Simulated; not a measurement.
## BaH4Br2O2 — quadrupolar parameters

The cell is a Materials Project structure (computed, not necessarily an observed phase), atoms as given.

```cif
data_BaH4Br2O2
_symmetry_space_group_name_H-M 'C2/c'
_symmetry_Int_Tables_number 15
_cell_length_a 10.5792
_cell_length_b 7.2684
_cell_length_c 8.4920
_cell_angle_alpha 90.000
_cell_angle_beta 113.624
_cell_angle_gamma 90.000
loop_
_atom_site_label
_atom_site_type_symbol
_atom_site_symmetry_multiplicity
_atom_site_Wyckoff_symbol
_atom_site_fract_x
_atom_site_fract_y
_atom_site_fract_z
Ba Ba 4 e 0.5000 0.6009 0.2500
H3 H 8 f 0.4101 0.1841 0.0453
H7 H 8 f 0.5714 0.1860 0.1280
Br Br 8 f 0.2840 0.9729 0.1511
O O 8 f 0.4907 0.2608 0.0573
```

One atom of each set is listed; the run and its k-mesh use a cell of 18 atoms with edges of 6.42, 6.42, 8.49 Å.

Level of theory: DFT, PBE, plane waves and PAW, scalar-relativistic, 420 eV cutoff, Γ-centred 4×4×3 k-points, Fermi–Dirac smearing 0.02 eV.

Conventions: |V_zz| ≥ |V_yy| ≥ |V_xx|, η = (V_xx − V_yy)/V_zz, C_Q = eQV_zz/h.

¹³⁵Ba: I = 3/2, Q = 153.0 mb; 2H: I = 1, Q = 2.858 mb; Br-79: I = 3/2, Q = 308.7 mb; ¹⁷O: I = 5/2, Q = -25.58 mb. Quadrupole moments are those of Pyykkö's year-2017 table.

Q: What field gradients does the calculation give at each kind of site?

A: 

```
site  atoms                                              first shell  V_xx, V_yy, V_zz (10²¹ V/m²)     η  C_Q (MHz)
  Ba      2                  4 O at 2.83–2.94 Å, 6 Br at 3.42–3.57 Å            -1.41, -6.72, 8.12  0.65       30.0
  H3      4                                            1 O at 0.99 Å            -1.55, -1.94, 3.49  0.11      0.241
  H7      4                                            1 O at 0.99 Å            -1.59, -1.96, 3.55  0.11      0.246
  Br      4  2 H at 2.43–2.44 Å, angle 67°; also 3 Ba at 3.42–3.57 Å             0.48, 0.76, -1.24  0.23      -9.28
   O      4      2 H at 0.99 Å, angle 105°; also 2 Ba at 2.83–2.94 Å           1.24, 12.24, -13.49  0.82       8.34
```

At H3 and H7 V_zz points along its bond to O (within 2°) in each case.

Without spin–orbit coupling (the program notes it for Ba) the gradients can shift by some per cent, and by up to a factor of two, as the program warns. The lattice is static: at room temperature water may turn and average the couplings of its hydrogen.

The run took 30 s of wall time (30 s of CPU time) and 0.67 GiB at its peak, on 1 thread of Arm Neoverse V1 (aarch64; 8 cores open to the job, memory cap 2.5 GiB, no GPU), a shared host with a load of 0.6 a core.
